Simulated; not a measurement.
**NbN: response to strain**

Aim: deform NbN (equal xx and yy strain of +1 %) and compute stress, forces and field gradients with LAPW, PAW and all-electron datasets made for the crystal.

Program: an electronic-structure code. Level of theory: DFT PBE, scalar-relativistic. These are calculated values, not measurements.

**1. The structure to begin with**

Symmetry: Fm-3m, No. 225, cubic system. Conventional cell: a = 4.389 Å, b = 4.389 Å, c = 4.389 Å, α = 90.00°, β = 90.00°, γ = 90.00°. Around Nb (site symmetry m-3m) lie 6 N at 2.19 Å. N (site symmetry m-3m) has 6 Nb at 2.19 Å as nearest neighbours.

Structure file:

```cif
data_structure
_symmetry_space_group_name_H-M 'P 1'
_symmetry_Int_Tables_number 1
_cell_length_a 3.1035
_cell_length_b 3.1035
_cell_length_c 3.1035
_cell_angle_alpha 60.000
_cell_angle_beta 60.000
_cell_angle_gamma 60.000
_cell_volume 21.14
loop_
_atom_site_label
_atom_site_type_symbol
_atom_site_fract_x
_atom_site_fract_y
_atom_site_fract_z
_atom_site_occupancy
Nb1 Nb 0.50000 0.50000 0.50000 1
N1 N 0.00000 0.00000 0.00000 1
```

Atoms are numbered in the order of the input: Nb1, N2.

**2. After the deformation**

Space group Fm-3m before, I4/mmm after.

**3. All-electron LAPW**

Input file input.yaml:

```yaml
crystal:
  lattice:
    - [0.0, 2.216445, 2.1945]
    - [2.216445, 0.0, 2.1945]
    - [2.216445, 2.216445, 0.0]
  atoms:
    - { symbol: Nb, position: [0.5, 0.5, 0.5] }
    - { symbol: "N", position: [0.0, 0.0, 0.0] }
kpoints:
  mp_grid: { grid: [13, 13, 13] }
  band_path:
    path:
      - [0.0, 0.0, 0.0]
      - [0.0, 0.5, 0.5]
      - [0.25, 0.75, 0.5]
      - [0.0, 0.5, 0.0]
      - [0.0, 0.0, 0.0]
      - [0.5, 0.5, 0.0]
      - [0.3775125, 0.6224875, 0.0]
      - [-0.3775125, 0.3775125, 0.0]
      - [0.0, 0.0, 0.0]
    npoints: 5
scf:
  occupations: { method: fermi_dirac, width: 0.08 }
hamiltonian:
  xc: pbe
  pseudopotentials: { kind: all_electron, lapw: { basis_error: 0.00025 } }
output:
  forces: true
  stress: true
  eigenvalues: true
```

Started as:

```sh
dft run input.yaml --threads 1 --pin off --max-ram 3072MiB --backend cpu --events-out ev --progress --plain --runs-dir out
```

**4. PAW on the default files**

Input file input.yaml:

```yaml
crystal:
  lattice:
    - [0.0, 2.216445, 2.1945]
    - [2.216445, 0.0, 2.1945]
    - [2.216445, 2.216445, 0.0]
  atoms:
    - { symbol: Nb, position: [0.5, 0.5, 0.5] }
    - { symbol: "N", position: [0.0, 0.0, 0.0] }
kpoints:
  mp_grid: { grid: [13, 13, 13] }
scf:
  occupations: { method: fermi_dirac, width: 0.08 }
hamiltonian:
  xc: pbe
  pseudopotentials: { kind: paw }
output:
  forces: true
  stress: true
  eigenvalues: true
  efg: { contact_densities: true }
  write_density: true
  write_potential: true
  elf: true
  volumetric_format: npy
```

**5. All-electron PAW on datasets made for the crystal**

input.yaml, as its differences from that of step 4:

```diff
@@ -14,3 +14,3 @@
   xc: pbe
-  pseudopotentials: { kind: paw }
+  pseudopotentials: { kind: all_electron, datasets: crystal }
 output:
@@ -20,5 +20 @@
   efg: { contact_densities: true }
-  write_density: true
-  write_potential: true
-  elf: true
-  volumetric_format: npy
```

(Steps that only read results are left out.)

Q: Predict the outcome of this session. Wanted: pressure; largest shear or deviatoric stress.

As calculated:

```
                                 quantity                                           value
                                 pressure  LAPW 0.70, PAW 0.75, crystal datasets 0.70 GPa
largest shear or deviatoric stress (LAPW)                                        3.85 GPa
```

In words: The largest part of the stress beyond the pressure is 3.85 GPa in size, in the zz component; the atoms are carried along and not relaxed. No run of the undeformed cell stands beside it, so the pressure holds what the given cell had before the change. PAW: stress within 0.04 GPa of LAPW. Crystal datasets: stress within 0.01 GPa of LAPW.

Timing: 3 timed runs behind this (inputs of 2 atoms) took 4.8 to 41 s of wall time each, on one thread of Intel Xeon Platinum 8488C (Sapphire Rapids). The hosts were shared, and the program was a development build.
